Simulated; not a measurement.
**AlH3 with Se replacing H — gradients around a point defect**

Defect: Se replacing H, cell charge -1, 32 atoms; a supercell of AlH3 (space group R-3c) built from an entry of the Crystallography Open Database (COD), with the ions relaxed around the defect (PBE).

Space group C2 (No. 5); a = 9.3698, b = 8.8618, c = 6.4483 Å, β = 94.40°.

```csv
site,Wyckoff,site symmetry,x,y,z
Al1,4c,1,0.9921,0.9971,0.7450
Al2,4c,1,0.4874,0.0060,0.7188
Al3,4c,1,0.2610,0.2572,0.2571
Al4,4c,1,0.2613,0.7563,0.2505
Se,2a,2,0.5000,0.8483,0.0000
H10,2a,2,0.5000,0.4381,0.0000
H11,4c,1,0.7447,0.1864,0.4961
H13,4c,1,0.6044,0.1535,0.1905
H14,4c,1,0.6173,0.6407,0.2090
H15,4c,1,0.3150,0.9198,0.6511
H16,4c,1,0.8349,0.9080,0.6794
H21,2b,2,0.5000,0.1007,0.5000
H22,2b,2,0.5000,0.5667,0.5000
H23,4c,1,0.2122,0.8092,0.9939
H25,4c,1,0.4036,0.8540,0.3779
H26,4c,1,0.4249,0.3393,0.3267
H27,4c,1,0.6446,0.0981,0.7973
H28,4c,1,0.1474,0.0974,0.8159
```

One atom of each set is listed; the run and its k-mesh use a cell of 32 atoms with edges of 6.45, 6.45, 6.45 Å.

Computed with an electronic-structure code: DFT, PBE, plane waves and PAW, scalar-relativistic, 420 eV cutoff, Γ-centred 3×3×3 k-points, Fermi–Dirac smearing 0.01 eV, cell charge -1.

Conventions: |V_zz| ≥ |V_yy| ≥ |V_xx|, η = (V_xx − V_yy)/V_zz, C_Q = eQV_zz/h.

Moments used: Q(27Al) = 146.6 mb; Q(2H) = 2.858 mb. A dash for C_Q marks nuclei without such a moment.

The last gradient column comes from a run on the pure host: its own cell of 8 atoms at the same lattice, PBE, 9×9×9 k-points, ions relaxed with PBE. Small differences can come from the two k-meshes.

Problem. List the sites by distance from the defect with their parameters.

Solution. The run is not spin-polarised.

| site | atoms alike | distance (Å) | to the next image (Å) | V_zz (10²¹ V/m²) | η | C_Q (MHz) | V_zz (η) in the pure host |
| --- | --- | --- | --- | --- | --- | --- | --- |
| Se | 1 | 0.00 | 6.45 | -8.08 | 0.40 | – | H 1.25 (0.17) |
| Al2 | 2 | 2.29 | 4.85 | -2.29 | 0.26 | -8.13 | 0.008 (0.00) |
| H14 | 2 | 2.49 | 4.70 | 1.53 | 0.05 | 0.106 | 1.25 (0.17) |
| H25 | 2 | 2.66 | 4.04 | 0.89 | 0.29 | 0.061 | 1.25 (0.17) |
| H23 | 2 | 2.72 | 4.54 | 1.19 | 0.20 | 0.083 | 1.25 (0.17) |
| H15 | 2 | 2.81 | 4.71 | 0.95 | 0.27 | 0.066 | 1.25 (0.17) |
| Al4 | 2 | 2.97 | 4.59 | 1.28 | 0.58 | 4.53 | 0.008 (0.00) |
| Al1 | 2 | 3.52 | 5.09 | -0.84 | 0.12 | -2.96 | 0.008 (0.00) |
| H26 | 2 | 4.36 | 4.91 | 1.24 | 0.21 | 0.085 | 1.25 (0.17) |

The nearest sites are listed, then the nearest (where missing) and the farthest of each element, and those where the tensor moves most: 9 of 18 sites, with |V_zz| up to 1.34 on the others.

Against the pure host, among the host's own atoms, the gradient tensor moves most on Al2 at 2.29 Å, by 2.29 along its most changed direction (V_zz from 0.008 to -2.29); on H26, the farthest listed (4.36 Å), it moves by 0.07.

The impurity has 2 Al at 2.29 Å, angle 105°; also 4 Al at 2.96–2.97 Å. It stands 0.8 Å off the host's site.

The defect repeats with the cell of 32 atoms, so it feels its images, and small values of η can come from their arrangement. The relaxation keeps the site symmetry 2 of the start, so the impurity can move only along its axis; a start off the site could end lower. A uniform background compensates the cell's charge.

The relaxation (8 steps) took 51 s of wall time (51 s of CPU time) and 0.59 GiB at its peak, on 1 thread of Intel Xeon 6975P-C (Granite Rapids) (x86_64; 32 cores open to the job, memory cap 2.5 GiB, no GPU), a shared host with a load of 0.3 a core.
